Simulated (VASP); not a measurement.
# InAs: training a machine-learned force field on the fly

InAs, F-43m (no. 216), 32 atoms in the cell. PBE, on-the-fly training of a machine-learned force field; PAW potentials In, As (PBE set).

Ensemble: NpT.

## Input

INCAR.step1:
```
SYSTEM = InAs
ALGO = Normal
EDIFF = 1E-5
ENCUT = 280
GGA = PE
IBRION = 0
ISIF = 3
ISMEAR = 0
ISYM = 0
KPAR = 4
LANGEVIN_GAMMA = 10 10
LANGEVIN_GAMMA_L = 10
LASPH = .TRUE.
LCHARG = .FALSE.
LREAL = Auto
LWAVE = .FALSE.
MDALGO = 3
ML_LMLFF = .TRUE.
ML_MODE = train
NCORE = 2
NELM = 60
NSW = 4000
PMASS = 100
POTIM = 3.0
PREC = Normal
RANDOM_SEED = 514459 0 0
SIGMA = 0.05
TEBEG = 210
TEEND = 910
```

INCAR.step2:
```
SYSTEM = InAs
ALGO = Normal
EDIFF = 1E-5
ENCUT = 280
GGA = PE
ISMEAR = 0
ISYM = 0
KPAR = 4
LASPH = .TRUE.
LCHARG = .FALSE.
LREAL = Auto
LWAVE = .FALSE.
ML_LMLFF = .TRUE.
ML_MODE = refit
NCORE = 2
NELM = 60
PREC = Normal
SIGMA = 0.05
```

KPOINTS:
```
k-points
0
Monkhorst-Pack
  2 2 2
```

POSCAR:
```
InAs
1.0
    0.0000000000      6.0360000000      6.0360000000
    6.0360000000      0.0000000000      6.0360000000
   12.0720000000     12.0720000000      0.0000000000
In As
16 16
Direct
    0.0000000000      0.0000000000      0.0000000000
    0.0000000000      0.0000000000      0.2500000000
    0.0000000000      0.0000000000      0.5000000000
    0.0000000000      0.0000000000      0.7500000000
    0.0000000000      0.5000000000      0.0000000000
    0.0000000000      0.5000000000      0.2500000000
    0.0000000000      0.5000000000      0.5000000000
    0.0000000000      0.5000000000      0.7500000000
    0.5000000000      0.0000000000      0.0000000000
    0.5000000000      0.0000000000      0.2500000000
    0.5000000000      0.0000000000      0.5000000000
    0.5000000000      0.0000000000      0.7500000000
    0.5000000000      0.5000000000      0.0000000000
    0.5000000000      0.5000000000      0.2500000000
    0.5000000000      0.5000000000      0.5000000000
    0.5000000000      0.5000000000      0.7500000000
    0.3750000000      0.3750000000      0.1875000000
    0.3750000000      0.3750000000      0.4375000000
    0.3750000000      0.3750000000      0.6875000000
    0.3750000000      0.3750000000      0.9375000000
    0.3750000000      0.8750000000      0.1875000000
    0.3750000000      0.8750000000      0.4375000000
    0.3750000000      0.8750000000      0.6875000000
    0.3750000000      0.8750000000      0.9375000000
    0.8750000000      0.3750000000      0.1875000000
    0.8750000000      0.3750000000      0.4375000000
    0.8750000000      0.3750000000      0.6875000000
    0.8750000000      0.3750000000      0.9375000000
    0.8750000000      0.8750000000      0.1875000000
    0.8750000000      0.8750000000      0.4375000000
    0.8750000000      0.8750000000      0.6875000000
    0.8750000000      0.8750000000      0.9375000000
```

Commands (each step's output is kept before the next begins):
```
cat potpaw_PBE.64/In/POTCAR potpaw_PBE.64/As/POTCAR > POTCAR
cp INCAR.step1 INCAR
mpirun -np 8 vasp_std > vasp.out
cp ML_ABN ../ML_AB1
cp ML_FFN ../ML_FFB
cp ML_ABN ML_AB
cp INCAR.step2 INCAR
mpirun -np 8 vasp_std > vasp.out
cp ML_FFN ../ML_FF
```

## Result

- Force error on the training data (eV/Å): 0.0150
- Energy error on the training data (eV/atom): 0.00033
- Steps with first-principles forces: 66
- Steps in all: 1136

Stages of the training:

| From (K) | To (K) | Steps | With first-principles forces | Force error (eV/Å) |
|---|---|---|---|---|
| 210 | 910 | 1136 | 66 | 0.0171 |

Its time limit ended the stage from 210 to 910 K at step 1136 of 4000, near 409 K.

The force field was trained in 1136 steps, 66 of them with a first-principles calculation.

VASP 6.6.1 took 4520 s on 8 cores (Intel Xeon Platinum 8375C @ 2.90GHz (Ice Lake)), a shared host.
